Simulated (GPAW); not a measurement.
# AlAs (F-43m) in GPAW: a series of runs, part 3 of 3

GPAW 26.7.0. Earlier steps stand in the parts before.

### Step 5. Band structure, GLLB-SC

run.py reads:

```python
from ase.dft.bandgap import bandgap
from ase.io import write
from ase.spacegroup import crystal
from gpaw import GPAW, PW

# As 4c
# Al 4a
atoms = crystal(['As', 'Al'],
                basis=[[0.25, 0.25, 0.25],
                       [0.0, 0.0, 0.0]],
                spacegroup=216, setting=1,  # F-43m
                cellpar=[5.6608, 5.6608, 5.6608, 90.0, 90.0, 90.0],
                primitive_cell=True)

calc = GPAW(mode=PW(600),
            xc='GLLBSC',
            kpts={'size': (8, 8, 8), 'gamma': True},
            occupations={'name': 'fermi-dirac', 'width': 0.05},
            nbands=11,
            convergence={'density': 1e-05, 'energy': 1e-05},
            maxiter=150,
            txt='gpaw.txt')
atoms.calc = calc
energy = atoms.get_potential_energy()
calc.write('gs.gpw')
write('result.traj', atoms)
print('Fermi level:', round(calc.get_fermi_level(), 4), 'eV')
print(f'Gap: {bandgap(calc)[0]:.4f} eV, direct: {bandgap(calc, direct=True)[0]:.4f} eV')

path = atoms.cell.bandpath('GXWKGLUWLK,UX', npoints=100, eps=1e-4)
bs_calc = calc.fixed_density(kpts=path, symmetry='off', nbands=21,
                             convergence={'bands': 'CBM+6.0', 'eigenstates': 1e-6}, txt='bands.txt')
bs = bs_calc.band_structure()
bs.write('bs.json')
print(f'Gap on the path: {bandgap(bs_calc)[0]:.4f} eV')

homo, lumo = bs_calc.get_homo_lumo()
response = calc.hamiltonian.xc.response
dxc_pot = response.calculate_discontinuity_potential(homo, lumo)
ks_gap, dxc = bs_calc.hamiltonian.xc.response.calculate_discontinuity(dxc_pot)
print(f'Kohn-Sham gap {ks_gap:.4f} eV, discontinuity {dxc:.4f} eV, gap {ks_gap + dxc:.4f} eV')
```

Potentials or basis: the program's PAW data sets (release 1.2.1) made for this functional, pw.

Run with:

```bash
OMP_NUM_THREADS=1 python run.py
```

gpaw.txt:

```text
___ ___ ___ _ _ _
 |   |   |_  | | | |
 | | | | | . | | | |
 |__ |  _|___|_____|  26.7.0
 |___|_|

Input parameters:
  convergence: {density: 1e-05,
                energy: 1e-05}
  kpts: {gamma: True,
         size: (8, 8, 8)}
  maxiter: 150
  mode: {ecut: 600.0,
         name: pw}
  nbands: 11
  occupations: {name: fermi-dirac,
                width: 0.05}
  xc: GLLBSC

System changes: positions, numbers, cell, pbc, initial_charges, initial_magmoms

Initialize ...

species:
  As:
    name:    Arsenic
    Z:       33.0
    valence: 5
    core:    28
    charge:  0.0  # [|e|]
    compensation charges:
      type: gauss
      rc: 0.33  # [Å]
      lmax: 2
    cutoffs:
      filter: 1.87  # [Å]
      core: 2.96  # [Å]
    projectors
    | kind |    occ | energy [eV] | rcut [Å] |
    |------|--------|-------------|----------|
    |   4s |  2.000 |     -16.478 |    1.058 |
    |   4p |  3.000 |      -7.456 |    1.058 |
    |    s |        |      10.734 |    1.058 |
    |    p |        |      19.755 |    1.058 |
    |    d |        |       0.000 |    1.058 |

    Using partial waves for As as LCAO basis

  Al:
    name:    Aluminium
    Z:       13.0
    valence: 3
    core:    10
    charge:  0.0  # [|e|]
    compensation charges:
      type: gauss
      rc: 0.34  # [Å]
      lmax: 2
    cutoffs:
      filter: 1.91  # [Å]
      core: 2.36  # [Å]
    projectors
    | kind |    occ | energy [eV] | rcut [Å] |
    |------|--------|-------------|----------|
    |   3s |  2.000 |      -7.950 |    1.085 |
    |   3p |  1.000 |      -3.225 |    1.085 |
    |    s |        |      19.261 |    1.085 |
    |    p |        |      23.986 |    1.085 |
    |    d |        |       0.000 |    1.085 |

    Using partial waves for Al as LCAO basis

Reference energy: -68048.438109  # eV

Spin-paired calculation

Convergence criteria:
 Maximum [total energy] change in last 3 cyles: 1e-05 eV / valence electron
 Maximum integral of absolute [dens]ity change: 1e-05 electrons / valence electron
 Maximum integral of absolute [eigenst]ate change: 4e-08 eV^2 / valence electron
 Maximum number of scf [iter]ations: 150
 (Square brackets indicate name in SCF output, whereas a 'c' in
 the SCF output indicates the quantity has converged.)

Symmetries present (total): 24

  ( 1  0  0)  ( 1  0  0)  ( 1  0 -1)  ( 1  0 -1)  ( 1 -1  0)  ( 1 -1  0)
  ( 0  1  0)  ( 0  0  1)  ( 0  1 -1)  ( 0  0 -1)  ( 0 -1  1)  ( 0 -1  0)
  ( 0  0  1)  ( 0  1  0)  ( 0  0 -1)  ( 0  1 -1)  ( 0 -1  0)  ( 0 -1  1)

  ( 0  1  0)  ( 0  1  0)  ( 0  1 -1)  ( 0  1 -1)  ( 0  0  1)  ( 0  0  1)
  ( 1  0  0)  ( 0  0  1)  ( 1  0 -1)  ( 0  0 -1)  ( 1  0  0)  ( 0  1  0)
  ( 0  0  1)  ( 1  0  0)  ( 0  0 -1)  ( 1  0 -1)  ( 0  1  0)  ( 1  0  0)

  ( 0  0 -1)  ( 0  0 -1)  ( 0 -1  1)  ( 0 -1  1)  ( 0 -1  0)  ( 0 -1  0)
  ( 1  0 -1)  ( 0  1 -1)  ( 1 -1  0)  ( 0 -1  0)  ( 1 -1  0)  ( 0 -1  1)
  ( 0  1 -1)  ( 1  0 -1)  ( 0 -1  0)  ( 1 -1  0)  ( 0 -1  1)  ( 1 -1  0)

  (-1  1  0)  (-1  1  0)  (-1  0  1)  (-1  0  1)  (-1  0  0)  (-1  0  0)
  (-1  0  1)  (-1  0  0)  (-1  1  0)  (-1  0  0)  (-1  1  0)  (-1  0  1)
  (-1  0  0)  (-1  0  1)  (-1  0  0)  (-1  1  0)  (-1  0  1)  (-1  1  0)

512 k-points: 8 x 8 x 8 Monkhorst-Pack grid + [1/16,1/16,1/16]
29 k-points in the irreducible part of the Brillouin zone
       k-points in crystal coordinates                weights
   0:     0.00000000    0.00000000    0.00000000          1/512
   1:     0.12500000    0.12500000    0.00000000          6/512
   2:     0.12500000    0.12500000    0.12500000          8/512
   3:     0.25000000    0.12500000    0.12500000         12/512
   4:     0.25000000    0.25000000    0.00000000          6/512
   5:     0.25000000    0.25000000    0.12500000         24/512
   6:     0.25000000    0.25000000    0.25000000          8/512
   7:     0.37500000    0.25000000   -0.37500000         24/512
   8:     0.37500000    0.25000000    0.12500000         24/512
   9:     0.37500000    0.25000000    0.25000000         24/512
          ...
  28:     0.50000000    0.50000000    0.50000000          4/512

Wave functions: Plane wave expansion
  Cutoff energy: 600.000 eV
  Number of coefficients (min, max): 1459, 1540
  Pulay-stress correction: 0.000000 eV/Ang^3 (de/decut=0.000000)
  Using FFTW library
  ScaLapack parameters: grid=1x1, blocksize=None
  Wavefunction extrapolation:
    Improved wavefunction reuse through dual PAW basis

Occupation numbers: Fermi-Dirac:
  width: 0.0500  # eV

Eigensolver
   Davidson(niter=2)

Densities:
  Coarse grid: 24*24*24 grid
  Fine grid: 48*48*48 grid
  Total Charge: 0.000000

Density mixing:
  Method: separate
  Backend: msr1
  Linear mixing parameter: 0.05
  old densities: 10
  Width of damping distribution: 1.1
  Damping of long wavelength oscillations: 20

Hamiltonian:
  XC and Coulomb potentials evaluated on a 48*48*48 grid
  Using the GLLBSC Exchange-Correlation functional
  External potential:
    NoExternalPotential

XC parameters: GLLBSC functional being used consists of
  -----------------------------------------------------------------------
  | Weight | Module     | Description                                   |
  -----------------------------------------------------------------------
  |  1.000 | SCREENING  | GGA_X_PBE_SOL with 2 nearest neighbor stencil |
  |  1.000 | RESPONSE   | eps=0.0500 eV                                 |
  |  1.000 | XC         | GGA_C_PBE_SOL with 2 nearest neighbor stencil |
  -----------------------------------------------------------------------

Number of atoms: 2
Number of atomic orbitals: 8
Number of bands in calculation: 11
Number of valence electrons: 8
Bands to converge: occupied

... initialized

Initializing position-dependent things.

Density initialized from atomic densities
Creating initial wave functions:
  8 bands from LCAO basis set
  3 bands from random numbers

           As

       Al

Atomic positions and initial magnetic moments

Positions:
   0 As     1.415200    1.415200    1.415200    ( 0.0000,  0.0000,  0.0000)
   1 Al     0.000000    0.000000    0.000000    ( 0.0000,  0.0000,  0.0000)

Unit cell:
           periodic     x           y           z      points  spacing
  1. axis:    yes    0.000000    2.830400    2.830400    24     0.1362
  2. axis:    yes    2.830400    0.000000    2.830400    24     0.1362
  3. axis:    yes    2.830400    2.830400    0.000000    24     0.1362

  Lengths:   4.002790   4.002790   4.002790
  Angles:   60.000000  60.000000  60.000000

Effective grid spacing dv^(1/3) = 0.1486

iter:   1   -10.117714
iter:   2   -10.588881   -1.70  -0.74
iter:   3   -10.010143   -1.95  -0.71
iter:   4    -9.865949   -1.93  -1.01
iter:   5    -9.959080   -2.93  -1.42
iter:   6    -9.958984   -4.17  -1.46
iter:   7    -9.955803   -4.50  -1.45
iter:   8    -9.964445   -3.84  -1.55
iter:   9    -9.954129   -3.41  -1.63
iter:  10    -9.955426   -4.50  -2.61
iter:  11    -9.955277   -5.94  -3.51
iter:  12    -9.954824   -7.12  -3.70
iter:  13    -9.955247   -7.51c -3.83
iter:  14    -9.955280   -8.57c -4.69
iter:  15    -9.955248c  -9.92c -4.84
iter:  16    -9.955230c -10.36c -5.25c

Converged after 16 iterations.

Dipole moment: (-3.167255, -3.167255, -3.167255) |e|*Ang

Energy contributions relative to reference atoms: (reference = -68048.438109)

Kinetic:        +38.546868
Potential:      -34.438554
External:        +0.000000
XC:             -14.180577
Entropy (-ST):   -0.000000
Local:           +0.117032
SIC:             +0.000000
--------------------------
Free energy:     -9.955230
Extrapolated:    -9.955230

GLLBSC response reference energy: 3.56457 eV (from HOMO)

Showing only first 2 kpts
 Kpt  Band  Eigenvalues  Occupancy
  0     2      3.56460    2.00000
  0     3      3.56460    2.00000
  0     4      6.11840    0.00000
  0     5      8.17454    0.00000

  1     2      3.09118    2.00000
  1     3      3.09118    2.00000
  1     4      7.41080    0.00000
  1     5      7.54347    0.00000

Fermi level: 4.41379

Gap: 1.676 eV
Transition (v -> c):
  (s=0, k=0, n=3, [0.00, 0.00, 0.00]) -> (s=0, k=24, n=4, [0.50, 0.50, 0.00])
Direct/indirect transitions are different
Direct gap: 2.554 eV
Transition at: (s=0, k=0, n=3, [0.00, 0.00, 0.00])
Writing to gs.gpw (mode='')
```

Hardware: 1 thread of Arm Neoverse V2, shared host.

Results:

```yaml
Band_gap_on_the_k_mesh_with_the_derivative_discontinuity: 2.49 eV
Band_gap_of_the_Kohn-Sham_levels: 1.68 eV
Derivative_discontinuity: 0.82 eV
```

Levels at the corners of the path, in eV from the valence-band top:
```
point  band 1  band 2  band 3  band 4  band 5  band 6  band 7  band 8  band 9
    Γ  -11.74    0.00    0.00    0.00    2.55    4.61    4.61    4.61    9.20
    X   -9.82   -5.18   -2.11   -2.11    1.68    2.58   10.78   10.78   12.03
    W   -9.79   -4.81   -3.12   -2.73    4.47    5.98    6.08    6.26   11.03
    K   -9.85   -4.91   -3.33   -1.74    2.50    5.21    8.49    8.75    8.99
    Γ  -11.74    0.00    0.00    0.00    2.55    4.61    4.61    4.61    9.20
    L  -10.35   -5.38   -0.79   -0.79    2.57    4.94    4.94    7.97   11.48
    U   -9.85   -4.91   -3.33   -1.74    2.50    5.21    8.49    8.75    8.99
    W   -9.79   -4.81   -3.12   -2.73    4.47    5.98    6.08    6.26   11.03
    L  -10.35   -5.38   -0.79   -0.79    2.57    4.94    4.94    7.97   11.48
    K   -9.85   -4.91   -3.33   -1.74    2.50    5.21    8.49    8.75    8.99
    U   -9.85   -4.91   -3.33   -1.74    2.50    5.21    8.49    8.75    8.99
    X   -9.82   -5.18   -2.11   -2.11    1.68    2.58   10.78   10.78   12.03
```

Caveat: the GLLB-SC gap is the Kohn-Sham gap of the path plus the derivative discontinuity; a model potential gives levels but no total energy.

### Step 6. Band structure, PBE

run.py reads:

```python
from ase.dft.bandgap import bandgap
from ase.io import read, write
from gpaw import GPAW

atoms = read('POSCAR')

calc = GPAW(mode='lcao',
            h=0.2,
            basis='sz(dzp)',
            xc='PBE',
            kpts={'size': (8, 8, 8), 'gamma': True},
            occupations={'name': 'fermi-dirac', 'width': 0.05},
            convergence={'density': 1e-05, 'energy': 1e-05},
            maxiter=150,
            txt='gpaw.txt')
atoms.calc = calc
energy = atoms.get_potential_energy()
forces = atoms.get_forces()
calc.write('gs.gpw')
write('result.traj', atoms)
print(f'Energy: {energy:.6f} eV')
print('Forces (eV/A):')
print(forces.round(4))
print('Fermi level:', round(calc.get_fermi_level(), 4), 'eV')
print(f'Gap: {bandgap(calc)[0]:.4f} eV, direct: {bandgap(calc, direct=True)[0]:.4f} eV')

path = atoms.cell.bandpath('GXWKGLUWLK,UX', npoints=100, eps=1e-4)
bs_calc = calc.fixed_density(kpts=path, symmetry='off', txt='bands.txt')
bs = bs_calc.band_structure()
bs.write('bs.json')
print(f'Gap on the path: {bandgap(bs_calc)[0]:.4f} eV')
```

POSCAR reads:

```
AlAs
1.0
    0.0000000000      2.8304000000      2.8304000000
    2.8304000000      0.0000000000      2.8304000000
    2.8304000000      2.8304000000      0.0000000000
As Al
1 1
Direct
    0.7500000000      0.7500000000      0.7500000000
    0.0000000000      0.0000000000      0.0000000000
```

Potentials or basis: GPAW PAW data sets (gpaw-data 1.2.1), lcao:sz(dzp).

Run with:

```bash
OMP_NUM_THREADS=1 python run.py
```

Hardware: 1 thread of Arm Neoverse V2, shared host.

The run converged, but some of its settings lie outside the range that counts as converged, so its numbers aren't taken as properties of the crystal.

What came out:

```
Free energy             : -8.3044 eV
Band gap on the k mesh  : 1.74 eV, direct
Band gap along the path : 1.74 eV, direct
```

Caveat: the real-space grid adds noise to forces; the basis of atomic orbitals isn't converged, which shifts pressures, moduli and gaps.

### Step 7. Summary

| task | level | potentials or basis | cell | cutoff (eV) | maxiter | convergence | supercell | supercell k mesh | displacement | other keys | gap on the mesh (eV) | pressure (GPa) |
| --- | --- | --- | --- | --- | --- | --- | --- | --- | --- | --- | --- | --- |
| phonons | PBEsol+D3(BJ) | PAW data sets generated in the run's folder for this functional, pw | relaxed | 510 | 150 | density=1e-06 eigenstates=1e-09 | 1 × 1 × 1 | 8 × 8 × 8 | 0.02 | - | 1.29 | 0.0 |
| phonons | PBE+D3(BJ) | GPAW PAW data sets (gpaw-data 1.2.1), pw | relaxed | 600 | 80 | density=1e-06 eigenstates=1e-09 | 1 × 1 × 1 | 8 × 8 × 8 | 0.02 | several, not listed | 1.44 | 0.0 |
| gruneisen | AM05 | PAW data sets generated in the run's folder for this functional, pw | relaxed | 510 | 150 | density=1e-06 eigenstates=1e-09 | 1 × 1 × 1 | 8 × 8 × 8 | 0.02 | - | 1.41 | 0.0 |
| band structure | GLLB-SC | the program's PAW data sets (release 1.2.1) made for this functional, pw | as given | 600 | 150 | - | - | - | - | - | 2.49 | - |

Alike in all rows: no spin polarisation; k mesh 8 × 8 × 8; smearing fermi-dirac 0.05 eV.

Caveats: the LO-TO splitting is left out (some runs); the cutoff is short for stress and forces, so pressures can be off by a GPa or more (some runs); the density grid can change from cell to cell, which puts small steps into energies and stress (some runs); the GLLB-SC gap is the Kohn-Sham gap of the path plus the derivative discontinuity (some runs); a model potential gives levels but no total energy (some runs).

Absolute energies hang on the potentials; compare differences alone.

### Step 8. Comparison with measurements

Step 5. Measured gap of AlAs: 2.229 eV (an exciton energy, a little under the gap; 4 K; a printed reference work, data compilation). This calculation gives 2.49 eV (+0.26 eV). Spin-orbit coupling on As is left out. The value is that of GLLB-SC on a finite k mesh, which can miss the band edges, without temperature or zero-point motion.
